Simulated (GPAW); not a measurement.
# LuN (Fm-3m) in GPAW: phonons with PBE

Aim: the phonons of LuN with PBE.

All numbers are computed with GPAW 26.7.0; they aren't measurements. Logs are shortened: lines on timing, memory, paths and dates and some standing lists are left out, and cuts for length are marked. The log counts tension as positive stress, the text compression.

### Step 1. The crystal as given

Symmetry: Fm-3m, No. 225, cubic system. The conventional cell has a = 4.766 Å, b = 4.766 Å, c = 4.766 Å, α = 90.00°, β = 90.00°, γ = 90.00°. Lu (site symmetry m-3m) has 6 N at 2.38 Å as nearest neighbours. N (site symmetry m-3m) has 6 Lu at 2.38 Å as nearest neighbours.

### Step 2. Phonons, PBE

Input file run.py:

```python
import json
import numpy as np
from ase import Atoms
from ase.constraints import FixSymmetry
from ase.filters import FrechetCellFilter
from ase.io import read, write
from ase.optimize import BFGS
from phonopy import Phonopy
from phonopy.structure.atoms import PhonopyAtoms
from gpaw import GPAW, PW

atoms = read('POSCAR')

calc = GPAW(mode=PW(800),
            xc='PBE',
            kpts={'size': (7, 7, 7), 'gamma': True},
            occupations={'name': 'fermi-dirac', 'width': 0.05},
            nbands=29,
            convergence={'density': 1e-06, 'eigenstates': 1e-09},
            maxiter=150,
            txt='gpaw.txt')
atoms.calc = calc
atoms.set_constraint(FixSymmetry(atoms))
BFGS(FrechetCellFilter(atoms), trajectory='relax.traj', logfile='-').run(fmax=0.005, steps=40)
atoms.set_constraint()
energy = atoms.get_potential_energy()
forces = atoms.get_forces()
stress = atoms.get_stress()
calc.write('gs.gpw')
write('result.traj', atoms)
print('Cell:', atoms.cell.cellpar().round(4))
print(atoms.get_scaled_positions().round(5))

def force_constants(scale):
    unit = PhonopyAtoms(symbols=atoms.get_chemical_symbols(), cell=atoms.cell[:] * scale**(1 / 3),
                        scaled_positions=atoms.get_scaled_positions())
    ph = Phonopy(unit, supercell_matrix=np.diag([1, 1, 1]), primitive_matrix=np.eye(3), symprec=1e-4)
    ph.generate_displacements(distance=0.03)
    forces = []
    for i, sc in enumerate(ph.supercells_with_displacements):
        a = Atoms(sc.symbols, cell=sc.cell, scaled_positions=sc.scaled_positions, pbc=True)
        c = GPAW(mode=PW(680),
                 xc='PBE',
                 kpts={'size': (7, 7, 7), 'gamma': True},
                 occupations={'name': 'fermi-dirac', 'width': 0.05},
                 nbands=29,
                 convergence={'density': 1e-06, 'eigenstates': 1e-09},
                 maxiter=150,
                 txt=f'disp-{scale:.3f}-{i:02d}.txt')
        a.calc = c
        f = a.get_forces()
        forces.append(f - f.mean(axis=0))
        print(f'displacement {i}: drift', f.mean(axis=0).round(5), flush=True)
    ph.forces = forces
    ph.produce_force_constants()
    ph.symmetrize_force_constants()
    return ph

qpoints = [[0.0, 0.0, 0.0]]
results = {}
for scale in [1.0]:
    ph = force_constants(scale)
    ph.run_qpoints(qpoints)
    nu = ph.qpoints.frequencies * 33.35641  # THz to cm^-1
    results[f'{scale:.3f}'] = nu.tolist()
    for qp, f in zip(qpoints, nu):
        print(scale, np.round(qp, 4), f.round(2))
json.dump(results, open('phonons.json', 'w'))
```

Input file POSCAR:

```
LuN
1.0
    0.0000000000      2.3830000000      2.3830000000
    2.3830000000      0.0000000000      2.3830000000
    2.3830000000      2.3830000000      0.0000000000
Lu N
1 1
Direct
    0.0000000000      0.0000000000      0.0000000000
    0.5000000000      0.5000000000      0.5000000000
```

Potentials or basis: GPAW PAW data sets (gpaw-data 1.2.1), pw.

Launch:

```
$ OMP_NUM_THREADS=1 python run.py
```

gpaw.txt:

```text
__  _  _
 | _ |_)|_||  |
 |__||  | ||/\| - 26.7.0

Input parameters:
  mode=PW(ecut=800.0),
  convergence={'density': 1e-06, 'eigenstates': 1e-09},
  kpts=MonkhorstPack(size=(7, 7, 7), gamma=True),
  maxiter=150,
  nbands=29,
  occupations=Occupations(name='fermi-dirac', width=0.05),
  xc=XC(name='PBE')

Diagonalizing LCAO Hamiltonian
Converting LCAO to pw mode

               N

       Lu

Atoms  # Å, Bohr magnetons
|   | symbol |        x |        y |        z |    initial magnetic moments |
|---|--------|----------|----------|----------|-----------------------------|
| 0 |     Lu | 0.000000 | 0.000000 | 0.000000 | ( 0.0000,  0.0000,  0.0000) |
| 1 |      N | 2.383000 | 2.383000 | 2.383000 | ( 0.0000,  0.0000,  0.0000) |

Unit cell  # Å
| periodic |        x |        y |        z |  lengths |    angles |
|----------|----------|----------|----------|----------|-----------|
|      yes | 0.000000 | 2.383000 | 2.383000 | 3.370071 | 60.000000 |
|      yes | 2.383000 | 0.000000 | 2.383000 | 3.370071 | 60.000000 |
|      yes | 2.383000 | 2.383000 | 0.000000 | 3.370071 | 60.000000 |

Number of symmetries: 48
Symmetry operations  # r_c * U_cc + t_c -> r_c
|    | kind |            matrix            |
|----|------|------------------------------|
|  0 |  σ   |  1, 0, 0,  1, 0,-1,  1,-1, 0 |
|  1 |  C2  |  1, 0, 0,  1,-1, 0,  1, 0,-1 |
|  2 |  E   |  1, 0, 0,  0, 1, 0,  0, 0, 1 |
|  3 |  σ   |  1, 0, 0,  0, 0, 1,  0, 1, 0 |
|  4 |  C4  |  1, 0,-1,  1, 0, 0,  1,-1, 0 |
|  5 |  S6  |  1, 0,-1,  1,-1, 0,  1, 0, 0 |
|  6 |  σ   |  1, 0,-1,  0, 1,-1,  0, 0,-1 |
|  7 |  C3  |  1, 0,-1,  0, 0,-1,  0, 1,-1 |
|  8 |  S6  |  1,-1, 0,  1, 0, 0,  1, 0,-1 |
|  9 |  C4  |  1,-1, 0,  1, 0,-1,  1, 0, 0 |
| 10 |  C3  |  1,-1, 0,  0,-1, 1,  0,-1, 0 |
| 11 |  σ   |  1,-1, 0,  0,-1, 0,  0,-1, 1 |
| 12 |  σ   |  0, 1, 0,  1, 0, 0,  0, 0, 1 |
| 13 |  C4  |  0, 1, 0,  0, 1,-1, -1, 1, 0 |
[... 168 lines left out ...]
SCF iterations
|iter     | |      energy | eigst |  dens |
|---------|-|-------------|-------|-------|
|iter:   1| |  -18.157372 | -0.75 |       |
|iter:   2| |  -17.447482 | -2.80 | -1.09 |
|iter:   3| |  -15.988328 | -1.84 | -1.16 |
|iter:   4| |  -15.983462 | -3.55 | -1.76 |
|iter:   5| |  -15.987185c| -3.44 | -1.95 |
|iter:   6| |  -15.986745c| -4.84 | -2.98 |
|iter:   7| |  -15.986754c| -5.80 | -3.24 |
|iter:   8| |  -15.986766c| -6.25 | -3.55 |
|iter:   9| |  -15.986766c| -8.50 | -4.41 |
|iter:  10| |  -15.986766c| -8.53 | -5.04 |
|iter:  11| |  -15.986766c| -9.56c| -5.74 |
|iter:  12| |  -15.986766c| -9.50c| -6.29c|

Converged in 12 steps
Energy contributions relative to reference atoms: (reference = -397768.956652)

Energy contributions:
  Kinetic:           8.993779
  Coulomb:          -9.151078
  Zero:             -0.087844
  External:          0.000000
  Xc:              -15.740796
  Entropy:          -0.001652
  Spinorbit:         0.000000
  ----------------------------
  Free energy:     -15.987592
  Extrapolated:    -15.986766
[... 23 lines left out ...]
|         18 |        13.824 |     0.000 |
|         19 |        15.964 |     0.000 |
|        ... |               |           |
|         28 |        39.287 |     0.000 |

No gap
No difference between direct/indirect transitions

Stress tensor  # eV/Ang^3
|         x |         y |         z |
|-----------|-----------|-----------|
|  0.003221 | -0.000000 | -0.000000 |
| -0.000000 |  0.003221 |  0.000000 |
| -0.000000 |  0.000000 |  0.003221 |

Forces  # eV/Ang
|        x |        y |        z |
|----------|----------|----------|
| -0.00000 |  0.00000 | -0.00000 |  # Lu   0
|  0.00000 | -0.00000 |  0.00000 |  # N    1

Interpolating wave functions to new cell

               N

       Lu

Atoms  # Å, Bohr magnetons
|   | symbol |        x |        y |        z |    initial magnetic moments |
|---|--------|----------|----------|----------|-----------------------------|
| 0 |     Lu | 0.000000 | 0.000000 | 0.000000 | ( 0.0000,  0.0000,  0.0000) |
| 1 |      N | 2.382258 | 2.382258 | 2.382258 | ( 0.0000,  0.0000,  0.0000) |

Unit cell  # Å
| periodic |         x |         y |        z |  lengths |    angles |
|----------|-----------|-----------|----------|----------|-----------|
|      yes | -0.000000 |  2.382258 | 2.382258 | 3.369022 | 60.000000 |
|      yes |  2.382258 | -0.000000 | 2.382258 | 3.369022 | 60.000000 |
|      yes |  2.382258 |  2.382258 | 0.000000 | 3.369022 | 60.000000 |

Number of symmetries: 48
Symmetry operations  # r_c * U_cc + t_c -> r_c
|    | kind |            matrix            |
|----|------|------------------------------|
|  0 |  σ   |  1, 0, 0,  1, 0,-1,  1,-1, 0 |
|  1 |  C2  |  1, 0, 0,  1,-1, 0,  1, 0,-1 |
|  2 |  E   |  1, 0, 0,  0, 1, 0,  0, 0, 1 |
|  3 |  σ   |  1, 0, 0,  0, 0, 1,  0, 1, 0 |
|  4 |  C4  |  1, 0,-1,  1, 0, 0,  1,-1, 0 |
|  5 |  S6  |  1, 0,-1,  1,-1, 0,  1, 0, 0 |
|  6 |  σ   |  1, 0,-1,  0, 1,-1,  0, 0,-1 |
|  7 |  C3  |  1, 0,-1,  0, 0,-1,  0, 1,-1 |
|  8 |  S6  |  1,-1, 0,  1, 0, 0,  1, 0,-1 |
|  9 |  C4  |  1,-1, 0,  1, 0,-1,  1, 0, 0 |
| 10 |  C3  |  1,-1, 0,  0,-1, 1,  0,-1, 0 |
| 11 |  σ   |  1,-1, 0,  0,-1, 0,  0,-1, 1 |
| 12 |  σ   |  0, 1, 0,  1, 0, 0,  0, 0, 1 |
| 13 |  C4  |  0, 1, 0,  0, 1,-1, -1, 1, 0 |
[... 168 lines left out ...]
SCF iterations
|iter     | |      energy | eigst |  dens |
|---------|-|-------------|-------|-------|
|iter:   1| |  -15.986874 | -4.14 |       |
|iter:   2| |  -15.986858 | -6.60 | -3.30 |
|iter:   3| |  -15.986826c| -5.51 | -3.36 |
|iter:   4| |  -15.986830c| -7.70 | -4.09 |
|iter:   5| |  -15.986831c| -7.68 | -4.43 |
|iter:   6| |  -15.986832c| -8.80 | -4.75 |
|iter:   7| |  -15.986832c| -9.71c| -5.25 |
|iter:   8| |  -15.986832c|-10.24c| -5.72 |
|iter:   9| |  -15.986832c|-10.43c| -6.30c|

Converged in 9 steps
Energy contributions relative to reference atoms: (reference = -397768.956652)

Energy contributions:
  Kinetic:           9.026668
  Coulomb:          -9.169095
  Zero:             -0.087551
  External:          0.000000
  Xc:              -15.756025
  Entropy:          -0.001658
  Spinorbit:         0.000000
  ----------------------------
  Free energy:     -15.987661
  Extrapolated:    -15.986832
[... 23 lines left out ...]
|         18 |        13.843 |     0.000 |
|         19 |        15.979 |     0.000 |
|        ... |               |           |
|         28 |        39.323 |     0.000 |

No gap
No difference between direct/indirect transitions

Stress tensor  # eV/Ang^3
|        x |        y |        z |
|----------|----------|----------|
| 0.002210 | 0.000000 | 0.000000 |
| 0.000000 | 0.002210 | 0.000000 |
| 0.000000 | 0.000000 | 0.002210 |

Forces  # eV/Ang
|       x |        y |        z |
|---------|----------|----------|
| 0.00000 | -0.00000 | -0.00000 |  # Lu   0
| 0.00000 |  0.00000 | -0.00000 |  # N    1

Interpolating wave functions to new cell

               N

       Lu

Atoms  # Å, Bohr magnetons
|   | symbol |        x |        y |        z |    initial magnetic moments |
|---|--------|----------|----------|----------|-----------------------------|
| 0 |     Lu | 0.000000 | 0.000000 | 0.000000 | ( 0.0000,  0.0000,  0.0000) |
| 1 |      N | 2.380642 | 2.380642 | 2.380642 | ( 0.0000,  0.0000,  0.0000) |

Unit cell  # Å
| periodic |         x |         y |         z |  lengths |    angles |
|----------|-----------|-----------|-----------|----------|-----------|
|      yes | -0.000000 |  2.380642 |  2.380642 | 3.366736 | 60.000000 |
|      yes |  2.380642 | -0.000000 |  2.380642 | 3.366736 | 60.000000 |
|      yes |  2.380642 |  2.380642 | -0.000000 | 3.366736 | 60.000000 |

Number of symmetries: 48
Symmetry operations  # r_c * U_cc + t_c -> r_c
|    | kind |            matrix            |
|----|------|------------------------------|
|  0 |  σ   |  1, 0, 0,  1, 0,-1,  1,-1, 0 |
|  1 |  C2  |  1, 0, 0,  1,-1, 0,  1, 0,-1 |
|  2 |  E   |  1, 0, 0,  0, 1, 0,  0, 0, 1 |
|  3 |  σ   |  1, 0, 0,  0, 0, 1,  0, 1, 0 |
|  4 |  C4  |  1, 0,-1,  1, 0, 0,  1,-1, 0 |
|  5 |  S6  |  1, 0,-1,  1,-1, 0,  1, 0, 0 |
|  6 |  σ   |  1, 0,-1,  0, 1,-1,  0, 0,-1 |
|  7 |  C3  |  1, 0,-1,  0, 0,-1,  0, 1,-1 |
|  8 |  S6  |  1,-1, 0,  1, 0, 0,  1, 0,-1 |
|  9 |  C4  |  1,-1, 0,  1, 0,-1,  1, 0, 0 |
| 10 |  C3  |  1,-1, 0,  0,-1, 1,  0,-1, 0 |
| 11 |  σ   |  1,-1, 0,  0,-1, 0,  0,-1, 1 |
| 12 |  σ   |  0, 1, 0,  1, 0, 0,  0, 0, 1 |
| 13 |  C4  |  0, 1, 0,  0, 1,-1, -1, 1, 0 |
[... 168 lines left out ...]
SCF iterations
|iter     | |      energy | eigst |  dens |
|---------|-|-------------|-------|-------|
|iter:   1| |  -15.987002 | -3.48 |       |
|iter:   2| |  -15.986914 | -5.94 | -2.97 |
|iter:   3| |  -15.986670c| -4.84 | -3.03 |
|iter:   4| |  -15.986674c| -7.07 | -3.85 |
|iter:   5| |  -15.986676c| -7.03 | -4.19 |
|iter:   6| |  -15.986677c| -8.31 | -4.52 |
|iter:   7| |  -15.986677c| -9.35c| -4.97 |
|iter:   8| |  -15.986677c| -9.42c| -5.35 |
|iter:   9| |  -15.986677c|-10.15c| -5.98 |
|iter:  10| |  -15.986677c| -9.22c| -6.19c|

Converged in 10 steps
Energy contributions relative to reference atoms: (reference = -397768.956652)

Energy contributions:
  Kinetic:           9.100922
  Coulomb:          -9.209787
  Zero:             -0.087635
  External:          0.000000
  Xc:              -15.789344
  Entropy:          -0.001667
  Spinorbit:         0.000000
  ----------------------------
  Free energy:     -15.987511
  Extrapolated:    -15.986677
[... 23 lines left out ...]
|         18 |        13.887 |     0.000 |
|         19 |        16.011 |     0.000 |
|        ... |               |           |
|         28 |        39.404 |     0.000 |

No gap
No difference between direct/indirect transitions

Stress tensor  # eV/Ang^3
|         x |         y |         z |
|-----------|-----------|-----------|
|  0.000053 | -0.000000 | -0.000000 |
| -0.000000 |  0.000053 |  0.000000 |
| -0.000000 |  0.000000 |  0.000053 |

Forces  # eV/Ang
|       x |        y |        z |
|---------|----------|----------|
| 0.00000 | -0.00000 |  0.00000 |  # Lu   0
| 0.00000 | -0.00000 | -0.00000 |  # N    1

# Writing to gs.gpw (mode='')
```

Run time: 2.3 min. Hardware: 1 thread of AMD EPYC 7R43 (Zen 3), shared host; peak memory 0.39 GiB.

What came out:

```yaml
Free_energy: -15.9875 eV
Relaxed_volume: 13.49 Å³/atom
Relaxed_cell: a = 3.367 Å, b = 3.367 Å, c = 3.367 Å, α = 60.00°, β = 60.00°, γ = 60.00°
Space_group_after_relaxing_to_0.05_Å: Fm-3m (No. 225)
Pressure_after_relaxing: 0.0 GPa
Band_gap_on_the_k_mesh: none (metal or under the smearing width)
Highest_phonon_frequency_at_Γ: 203 cm⁻¹
```

Final structure:
```xyz
2
Lattice="0.0000 2.3806 2.3806 2.3806 0.0000 2.3806 2.3806 2.3806 0.0000" Properties=species:S:1:pos:R:3 pbc="T T T"
Lu    0.0000    0.0000    0.0000
N     2.3806    2.3806    2.3806
```

Phonon frequencies in cm⁻¹ (negative: imaginary):
| q point | frequencies |
| --- | --- |
| (0.000, 0.000, 0.000) | 0 0 0 203 203 203 |

Caveat: the cutoff is short for stress and forces, so pressures can be off by a GPa or more; one-centre terms of the f shell are cut off. Spin-orbit coupling is left out, which matters for the levels of Lu.
